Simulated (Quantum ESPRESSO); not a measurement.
# CaC2 (I4/mmm) in Quantum ESPRESSO: notebook

The runs below take CaC2 through band structure, with LDA, PBEsol, r2SCAN.

Everything below comes from runs of Quantum ESPRESSO 7.5. Logs are shortened: lines on timing, memory, paths and dates and some standing lists are left out, and cuts for length are marked.

## (1) Starting point

Symmetry: I4/mmm, No. 139, tetragonal system. Conventional cell: a = 3.869 Å, b = 3.869 Å, c = 6.404 Å, α = 90.00°, β = 90.00°, γ = 90.00°. Ca (site symmetry 4/mmm) has 10 C at 2.58 to 2.81 Å as nearest neighbours. Around C (site symmetry 4mm) lie 1 C at 1.25 Å.

The cell comes from a database or a generator and needn't be the stable form of this composition.

## (2) Band structure, LDA

pw.in reads:

```
&CONTROL
  calculation = 'scf'
  prefix = 'pwscf'
  outdir = './tmp'
  pseudo_dir = './pseudo'
  tprnfor = .true.
  tstress = .true.
  disk_io = 'low'
/
&SYSTEM
  ibrav = 0
  celldm(1) = 8
  nat = 3
  ntyp = 2
  ecutwfc = 45
  ecutrho = 360
  nbnd = 15
  occupations = 'smearing'
  smearing = 'fd'
  degauss = 0.00367493
/
&ELECTRONS
  conv_thr = 6d-10
  electron_maxstep = 120
  mixing_beta = 0.5
/
ATOMIC_SPECIES
Ca    40.0780 ca_lda_v1.uspp.F.UPF
C     12.0110 c_lda_v1.2.uspp.F.UPF
CELL_PARAMETERS alat
 -0.4569118245142   0.4569118245142   0.7563891586138
  0.4569118245142  -0.4569118245142   0.7563891586138
  0.4569118245142   0.4569118245142  -0.7563891586138
ATOMIC_POSITIONS crystal
Ca     0.0000000000    0.0000000000    0.0000000000
C      0.4021072800    0.4021072800    0.0000000000
C      0.5978927200    0.5978927200    0.0000000000
K_POINTS automatic
10 10 10 0 0 0
```

bands.in reads:

```
&CONTROL
  calculation = 'bands'
  prefix = 'pwscf'
  outdir = './tmp'
  pseudo_dir = './pseudo'
  disk_io = 'low'
  verbosity = 'high'
/
&SYSTEM
  ibrav = 0
  celldm(1) = 8
  nat = 3
  ntyp = 2
  ecutwfc = 45
  ecutrho = 360
  nbnd = 15
  occupations = 'smearing'
  smearing = 'fd'
  degauss = 0.00367493
/
&ELECTRONS
  conv_thr = 1d-08
  electron_maxstep = 120
  mixing_beta = 0.5
  diago_full_acc = .true.
  startingwfc = 'random'
/
ATOMIC_SPECIES
Ca    40.0780 ca_lda_v1.uspp.F.UPF
C     12.0110 c_lda_v1.2.uspp.F.UPF
CELL_PARAMETERS alat
 -0.4569118245142   0.4569118245142   0.7563891586138
  0.4569118245142  -0.4569118245142   0.7563891586138
  0.4569118245142   0.4569118245142  -0.7563891586138
ATOMIC_POSITIONS crystal
Ca     0.0000000000    0.0000000000    0.0000000000
C      0.4021072800    0.4021072800    0.0000000000
C      0.5978927200    0.5978927200    0.0000000000
K_POINTS crystal
60
 0.0000000000  0.0000000000  0.0000000000 1
 0.0625000000 -0.0625000000  0.0000000000 1
 0.1250000000 -0.1250000000  0.0000000000 1
 0.1875000000 -0.1875000000  0.0000000000 1
 0.2500000000 -0.2500000000  0.0000000000 1
 0.3125000000 -0.3125000000  0.0000000000 1
 0.3750000000 -0.3750000000  0.0000000000 1
 0.4375000000 -0.4375000000  0.0000000000 1
 0.5000000000 -0.5000000000  0.0000000000 1
 0.5000000000 -0.5000000000  0.0912250715 1
 0.5000000000 -0.5000000000  0.1824501431 1
 0.4470750238 -0.4470750238  0.2353751192 1
 0.3941500477 -0.3941500477  0.2883000954 1
 0.3412250715 -0.3412250715  0.3412250715 1
 0.2985719376 -0.2985719376  0.2985719376 1
 0.2559188036 -0.2559188036  0.2559188036 1
 0.2132656697 -0.2132656697  0.2132656697 1
 0.1706125358 -0.1706125358  0.1706125358 1
 0.1279594018 -0.1279594018  0.1279594018 1
 0.0853062679 -0.0853062679  0.0853062679 1
 0.0426531339 -0.0426531339  0.0426531339 1
 0.0000000000  0.0000000000  0.0000000000 1
 0.0714285714  0.0714285714 -0.0714285714 1
 0.1428571429  0.1428571429 -0.1428571429 1
 0.2142857143  0.2142857143 -0.2142857143 1
 0.2857142857  0.2857142857 -0.2857142857 1
 0.3571428571  0.3571428571 -0.3571428571 1
 0.4285714286  0.4285714286 -0.4285714286 1
 0.5000000000  0.5000000000 -0.5000000000 1
 0.5529249762  0.4470750238 -0.4470750238 1
 0.6058499523  0.3941500477 -0.3941500477 1
 0.6587749285  0.3412250715 -0.3412250715 1
 0.6190811964  0.2559188036 -0.2559188036 1
 0.5793874642  0.1706125358 -0.1706125358 1
 0.5396937321  0.0853062679 -0.0853062679 1
 0.5000000000  0.0000000000  0.0000000000 1
 0.5357142857 -0.0357142857 -0.0357142857 1
 0.5714285714 -0.0714285714 -0.0714285714 1
 0.6071428571 -0.1071428571 -0.1071428571 1
 0.6428571429 -0.1428571429 -0.1428571429 1
 0.6785714286 -0.1785714286 -0.1785714286 1
 0.7142857143 -0.2142857143 -0.2142857143 1
 0.7500000000 -0.2500000000 -0.2500000000 1
 0.7635099714 -0.1635099714 -0.3000000000 1
 0.7770199428 -0.0770199428 -0.3500000000 1
 0.7905299142  0.0094700858 -0.4000000000 1
 0.8040398855  0.0959601145 -0.4500000000 1
 0.8175498569  0.1824501431 -0.5000000000 1
 0.7721855917  0.2278144083 -0.5000000000 1
 0.7268213264  0.2731786736 -0.5000000000 1
 0.6814570611  0.3185429389 -0.5000000000 1
 0.6360927958  0.3639072042 -0.5000000000 1
 0.5907285306  0.4092714694 -0.5000000000 1
 0.5453642653  0.4546357347 -0.5000000000 1
 0.5000000000  0.5000000000 -0.5000000000 1
 0.5000000000 -0.5000000000  0.0000000000 1
 0.5625000000 -0.4375000000 -0.0625000000 1
 0.6250000000 -0.3750000000 -0.1250000000 1
 0.6875000000 -0.3125000000 -0.1875000000 1
 0.7500000000 -0.2500000000 -0.2500000000 1
```

Potentials or basis: GBRV 1.5 LDA.

Command:

```sh
> OMP_NUM_THREADS=1 mpirun -n 2 pw.x -nk 2 -in pw.in > pw.out
> OMP_NUM_THREADS=1 mpirun -n 2 pw.x -nk 2 -in bands.in > bands.out
```

pw.out:

```text
This program is part of the open-source Quantum ESPRESSO suite
     for quantum simulation of materials; please cite
[... 13 lines left out ...]
     --------------------
     sticks:   dense  smooth     PW     G-vecs:    dense   smooth      PW
     Sum        1791     891    327                37269    13137    2839

     Using Slab Decomposition

     bravais-lattice index     =            0
     lattice parameter (alat)  =       8.0000  a.u.
     unit-cell volume          =     323.4000 (a.u.)^3
     number of atoms/cell      =            3
     number of atomic types    =            2
     number of electrons       =        18.00
     number of Kohn-Sham states=           15
     kinetic-energy cutoff     =      45.0000  Ry
     charge density cutoff     =     360.0000  Ry
     scf convergence threshold =      6.0E-10
     mixing beta               =       0.5000
     number of iterations used =            8  plain     mixing
     Exchange-correlation= SLA  PZ   NOGX NOGC
                           (   1   1   0   0   0   0   0)

     celldm(1)=   8.000000  celldm(2)=   0.000000  celldm(3)=   0.000000
     celldm(4)=   0.000000  celldm(5)=   0.000000  celldm(6)=   0.000000

     crystal axes: (cart. coord. in units of alat)
               a(1) = (  -0.456912   0.456912   0.756389 )
               a(2) = (   0.456912  -0.456912   0.756389 )
               a(3) = (   0.456912   0.456912  -0.756389 )

     reciprocal axes: (cart. coord. in units 2 pi/alat)
               b(1) = ( -0.000000  1.094303  0.661035 )
               b(2) = (  1.094303 -0.000000  0.661035 )
               b(3) = (  1.094303  1.094303  0.000000 )

     PseudoPot. # 1 for Ca read from file:
     ca_lda_v1.uspp.F.UPF
     Pseudo is Ultrasoft + core correction, Zval = 10.0
     Generated by new atomic code, or converted to UPF format
     Using radial grid of  845 points,  6 beta functions with:
                l(1) =   0
                l(2) =   0
                l(3) =   1
                l(4) =   1
                l(5) =   2
                l(6) =   2
     Q(r) pseudized with  8 coefficients,  rinner =    1.500   1.500   1.500
                                                       1.500   1.500

     PseudoPot. # 2 for C  read from file:
     c_lda_v1.2.uspp.F.UPF
     Pseudo is Ultrasoft + core correction, Zval =  4.0
     Generated by new atomic code, or converted to UPF format
     Using radial grid of  721 points,  4 beta functions with:
                l(1) =   0
                l(2) =   0
                l(3) =   1
                l(4) =   1
     Q(r) pseudized with  8 coefficients,  rinner =    1.100   1.100   1.100

     atomic species   valence    mass     pseudopotential
     Ca               10.00    40.07800     Ca( 1.00)
     C                 4.00    12.01100     C ( 1.00)

     16 Sym. Ops., with inversion, found

   Cartesian axes

     site n.     atom                  positions (alat units)
         1        Ca     tau(   1) = (   0.0000000   0.0000000   0.0000000  )
         2        C      tau(   2) = (   0.0000000   0.0000000   0.6082992  )
         3        C      tau(   3) = (  -0.0000000  -0.0000000   0.9044791  )

     number of k points=   102  Fermi-Dirac smearing, width (Ry)=  0.0037

     Number of k-points >= 100: set verbosity='high' to print them.

     Dense  grid:    37269 G-vectors     FFT dimensions: (  50,  50,  50)

     Smooth grid:    13137 G-vectors     FFT dimensions: (  36,  36,  36)

     Initial potential from superposition of free atoms

     starting charge      17.9952, renormalised to      18.0000
     Starting wfcs are   18 randomized atomic wfcs

     Self-consistent Calculation

     iteration #  1     ecut=    45.00 Ry     beta= 0.50
     Davidson diagonalization with overlap
     ethr =  1.00E-02,  avg # of iterations =  2.0

     total energy              =     -97.83120670 Ry
     estimated scf accuracy    <       0.52226475 Ry

     iteration #  2     ecut=    45.00 Ry     beta= 0.50
     Davidson diagonalization with overlap
     ethr =  2.90E-03,  avg # of iterations =  2.0

     total energy              =     -97.94005950 Ry
     estimated scf accuracy    <       0.02205307 Ry

     iteration #  3     ecut=    45.00 Ry     beta= 0.50
     Davidson diagonalization with overlap
     ethr =  1.23E-04,  avg # of iterations =  2.7

     total energy              =     -97.94120022 Ry
     estimated scf accuracy    <       0.00333074 Ry

     iteration #  4     ecut=    45.00 Ry     beta= 0.50
     Davidson diagonalization with overlap
     ethr =  1.85E-05,  avg # of iterations =  4.5

     total energy              =     -97.94143177 Ry
     estimated scf accuracy    <       0.00015925 Ry

     iteration #  5     ecut=    45.00 Ry     beta= 0.50
     Davidson diagonalization with overlap
     ethr =  8.85E-07,  avg # of iterations =  4.5

     total energy              =     -97.94147125 Ry
     estimated scf accuracy    <       0.00002048 Ry

     iteration #  6     ecut=    45.00 Ry     beta= 0.50
     Davidson diagonalization with overlap
     ethr =  1.14E-07,  avg # of iterations =  2.3

     total energy              =     -97.94147710 Ry
     estimated scf accuracy    <       0.00000791 Ry

     iteration #  7     ecut=    45.00 Ry     beta= 0.50
     Davidson diagonalization with overlap
     ethr =  4.39E-08,  avg # of iterations =  2.1

     total energy              =     -97.94147877 Ry
     estimated scf accuracy    <       0.00000002 Ry

     iteration #  8     ecut=    45.00 Ry     beta= 0.50
     Davidson diagonalization with overlap
     ethr =  9.34E-11,  avg # of iterations =  3.3

     total energy              =     -97.94147879 Ry
     estimated scf accuracy    <          1.5E-09 Ry

     iteration #  9     ecut=    45.00 Ry     beta= 0.50
     Davidson diagonalization with overlap
     ethr =  8.57E-12,  avg # of iterations =  2.7

     End of self-consistent calculation

     Number of k-points >= 100: set verbosity='high' to print the bands.

     the Fermi energy is     5.3217 ev

!    total energy              =     -97.94147879 Ry
     estimated scf accuracy    <          4.4E-10 Ry
     smearing contrib. (-TS)   =      -0.00000001 Ry
     internal energy E=F+TS    =     -97.94147878 Ry

     The total energy is F=E-TS. E is the sum of the following terms:
     one-electron contribution =     -30.93378989 Ry
     hartree contribution      =      21.04592010 Ry
     xc contribution           =     -18.73248994 Ry
     ewald contribution        =     -69.32111904 Ry

     convergence has been achieved in   9 iterations

     Forces acting on atoms (cartesian axes, Ry/au):

     atom    1 type  1   force =     0.00000000    0.00000000    0.00000000
     atom    2 type  2   force =     0.00000000   -0.00000000   -0.00976829
     atom    3 type  2   force =     0.00000000    0.00000000    0.00976829

     Total force =     0.013814     Total SCF correction =     0.000023

     Computing stress (Cartesian axis) and pressure

          total   stress  (Ry/bohr**3)                   (kbar)     P=      -43.26
  -0.00027940  -0.00000000  -0.00000000          -41.10       -0.00       -0.00
  -0.00000000  -0.00027940  -0.00000000           -0.00      -41.10       -0.00
   0.00000000   0.00000000  -0.00032336            0.00        0.00      -47.57

=------------------------------------------------------------------------------=
   JOB DONE.
=------------------------------------------------------------------------------=
```

Run time: 16 s. Hardware: 2 MPI ranks of AMD EPYC 9R45 (Zen 5), shared host; peak memory 0.3 GiB.

Results:

- Free energy: -1332.5617 eV
- Pressure: -4.3 GPa
- Largest force: 0.251 eV/Å
- Band gap on the k mesh: 1.19 eV, indirect (least direct gap 2.25 eV)
- Band gap along the path: 1.19 eV, indirect (least direct gap 2.25 eV)

Forces in eV/Å, atoms in the order of the input:
```
Ca   0.000  0.000  0.000
C    0.000  0.000 -0.251
C    0.000  0.000  0.251
```

Levels at the corners of the path, in eV from the valence-band top:
```tsv
point	band 7	band 8	band 9	band 10	band 11	band 12
Γ	-2.04	-0.97	-0.97	3.14	3.14	4.23
X	-2.72	-1.58	-1.06	1.19	5.72	6.42
Y	-2.50	-2.15	-0.63	2.82	5.97	6.03
S	-2.74	-1.80	-0.41	4.83	5.46	6.09
Γ	-2.04	-0.97	-0.97	3.14	3.14	4.23
Z	-1.59	-1.59	0.00	3.11	5.77	6.23
S1	-2.74	-1.80	-0.41	4.83	5.46	6.09
N	-2.32	-1.82	-0.83	4.83	5.89	6.01
P	-2.32	-2.32	-0.39	3.22	3.22	6.69
Y1	-2.50	-2.15	-0.63	2.82	5.97	6.03
Z	-1.59	-1.59	0.00	3.11	5.77	6.23
X	-2.72	-1.58	-1.06	1.19	5.72	6.42
P	-2.32	-2.32	-0.39	3.22	3.22	6.69
```

## (3) Band structure, PBEsol

pw.in, as its differences from that of step 2:

```diff
@@ -27,4 +27,4 @@
 ATOMIC_SPECIES
-Ca    40.0780 ca_lda_v1.uspp.F.UPF
-C     12.0110 c_lda_v1.2.uspp.F.UPF
+Ca    40.0780 ca_pbesol_v1.uspp.F.UPF
+C     12.0110 c_pbesol_v1.2.uspp.F.UPF
 CELL_PARAMETERS alat
```

bands.in, as its differences from that of step 2:

```diff
@@ -28,4 +28,4 @@
 ATOMIC_SPECIES
-Ca    40.0780 ca_lda_v1.uspp.F.UPF
-C     12.0110 c_lda_v1.2.uspp.F.UPF
+Ca    40.0780 ca_pbesol_v1.uspp.F.UPF
+C     12.0110 c_pbesol_v1.2.uspp.F.UPF
 CELL_PARAMETERS alat
```

Potentials or basis: GBRV 1.5 PBEsol.

Command:

```sh
> OMP_NUM_THREADS=1 mpirun -n 2 pw.x -nk 2 -in pw.in > pw.out
> OMP_NUM_THREADS=1 mpirun -n 2 pw.x -nk 2 -in bands.in > bands.out
```

pw.out:

```text
This program is part of the open-source Quantum ESPRESSO suite
     for quantum simulation of materials; please cite
[... 13 lines left out ...]
     --------------------
     sticks:   dense  smooth     PW     G-vecs:    dense   smooth      PW
     Sum        1791     891    327                37269    13137    2839

     Using Slab Decomposition

     bravais-lattice index     =            0
     lattice parameter (alat)  =       8.0000  a.u.
     unit-cell volume          =     323.4000 (a.u.)^3
     number of atoms/cell      =            3
     number of atomic types    =            2
     number of electrons       =        18.00
     number of Kohn-Sham states=           15
     kinetic-energy cutoff     =      45.0000  Ry
     charge density cutoff     =     360.0000  Ry
     scf convergence threshold =      6.0E-10
     mixing beta               =       0.5000
     number of iterations used =            8  plain     mixing
     Exchange-correlation= SLA  PW   PSX  PSC
                           (   1   4  10   8   0   0   0)

     celldm(1)=   8.000000  celldm(2)=   0.000000  celldm(3)=   0.000000
     celldm(4)=   0.000000  celldm(5)=   0.000000  celldm(6)=   0.000000

     crystal axes: (cart. coord. in units of alat)
               a(1) = (  -0.456912   0.456912   0.756389 )
               a(2) = (   0.456912  -0.456912   0.756389 )
               a(3) = (   0.456912   0.456912  -0.756389 )

     reciprocal axes: (cart. coord. in units 2 pi/alat)
               b(1) = ( -0.000000  1.094303  0.661035 )
[... 32 lines left out ...]
     16 Sym. Ops., with inversion, found

   Cartesian axes

     site n.     atom                  positions (alat units)
         1        Ca     tau(   1) = (   0.0000000   0.0000000   0.0000000  )
         2        C      tau(   2) = (   0.0000000   0.0000000   0.6082992  )
         3        C      tau(   3) = (  -0.0000000  -0.0000000   0.9044791  )

     number of k points=   102  Fermi-Dirac smearing, width (Ry)=  0.0037

     Number of k-points >= 100: set verbosity='high' to print them.

     Dense  grid:    37269 G-vectors     FFT dimensions: (  50,  50,  50)

     Smooth grid:    13137 G-vectors     FFT dimensions: (  36,  36,  36)

     Initial potential from superposition of free atoms

     starting charge      17.9947, renormalised to      18.0000
     Starting wfcs are   18 randomized atomic wfcs

     Self-consistent Calculation

     iteration #  1     ecut=    45.00 Ry     beta= 0.50
     Davidson diagonalization with overlap
     ethr =  1.00E-02,  avg # of iterations =  2.0

     total energy              =     -97.67385537 Ry
     estimated scf accuracy    <       0.49448342 Ry
[... 50 lines left out ...]
     iteration #  9     ecut=    45.00 Ry     beta= 0.50
     Davidson diagonalization with overlap
     ethr =  5.80E-12,  avg # of iterations =  2.7

     End of self-consistent calculation

     Number of k-points >= 100: set verbosity='high' to print the bands.

     the Fermi energy is     5.5624 ev

!    total energy              =     -97.77474708 Ry
     estimated scf accuracy    <          3.1E-10 Ry
     smearing contrib. (-TS)   =      -0.00000001 Ry
     internal energy E=F+TS    =     -97.77474708 Ry

     The total energy is F=E-TS. E is the sum of the following terms:
     one-electron contribution =     -30.74222250 Ry
     hartree contribution      =      21.05026684 Ry
     xc contribution           =     -18.76167237 Ry
     ewald contribution        =     -69.32111904 Ry

     convergence has been achieved in   9 iterations

     Forces acting on atoms (cartesian axes, Ry/au):

     atom    1 type  1   force =     0.00000000    0.00000000    0.00000000
     atom    2 type  2   force =     0.00000000    0.00000000   -0.03354331
     atom    3 type  2   force =    -0.00000000   -0.00000000    0.03354331

     Total force =     0.047437     Total SCF correction =     0.000022

     Computing stress (Cartesian axis) and pressure

          total   stress  (Ry/bohr**3)                   (kbar)     P=      -10.98
  -0.00012647  -0.00000000  -0.00000000          -18.60       -0.00       -0.00
   0.00000000  -0.00012647   0.00000000            0.00      -18.60        0.00
   0.00000000  -0.00000000   0.00002908            0.00       -0.00        4.28

=------------------------------------------------------------------------------=
   JOB DONE.
=------------------------------------------------------------------------------=
```

bands.out:

```text
This program is part of the open-source Quantum ESPRESSO suite
     for quantum simulation of materials; please cite
         "P. Giannozzi et al., J. Phys.:Condens. Matter 21 395502 (2009);
         "P. Giannozzi et al., J. Phys.:Condens. Matter 29 465901 (2017);
         "P. Giannozzi et al., J. Chem. Phys. 152 154105 (2020);
     in publications or presentations arising from this work. More details at
[... 543 lines left out ...]

          k =-0.0000 0.1867-0.0000 (  1651 PWs)   bands (ev):
[... 201 lines left out ...]
   -33.8666 -15.0738 -15.0738 -14.8895  -7.6220   1.4592   2.5684   2.5684
     4.5224   8.1637   8.1637  11.6585  12.1425  12.1544  13.6017

=------------------------------------------------------------------------------=
   JOB DONE.
=------------------------------------------------------------------------------=
```

It took 16 s on 2 MPI ranks of AMD EPYC 9R45 (Zen 5), shared host; peak memory 0.3 GiB.

What came out:

```
Free energy             : -1330.2932 eV
Pressure                : -1.1 GPa
Largest force           : 0.862 eV/Å
Band gap on the k mesh  : 1.20 eV, indirect (least direct gap 2.26 eV)
Band gap along the path : 1.20 eV, indirect (least direct gap 2.26 eV)
```

Forces in eV/Å, atoms in the order of the input:
```
Ca   0.000  0.000  0.000
C    0.000  0.000 -0.862
C    0.000  0.000  0.862
```

Stress tensor (GPa, compression positive):
```
-1.86  0.00  0.00
 0.00 -1.86  0.00
 0.00  0.00  0.43
```

Levels at the corners of the path, in eV from the valence-band top:
```csv
point,band 7,band 8,band 9,band 10,band 11,band 12
Γ,-2.20,-1.01,-1.01,3.16,3.16,4.31
X,-2.76,-1.62,-1.06,1.20,5.78,6.47
Y,-2.54,-2.18,-0.64,2.82,6.02,6.10
S,-2.77,-1.83,-0.41,4.89,5.44,6.13
Γ,-2.20,-1.01,-1.01,3.16,3.16,4.31
Z,-1.63,-1.63,0.00,3.17,5.84,6.29
S1,-2.77,-1.83,-0.41,4.89,5.44,6.13
N,-2.38,-1.85,-0.84,4.81,5.88,6.07
P,-2.35,-2.35,-0.40,3.24,3.24,6.74
Y1,-2.54,-2.18,-0.64,2.82,6.02,6.10
Z,-1.63,-1.63,0.00,3.17,5.84,6.29
X,-2.76,-1.62,-1.06,1.20,5.78,6.47
P,-2.35,-2.35,-0.40,3.24,3.24,6.74
```

As with any semilocal functional, this PBEsol gap is likely too small.

[end of part 1 of 2]
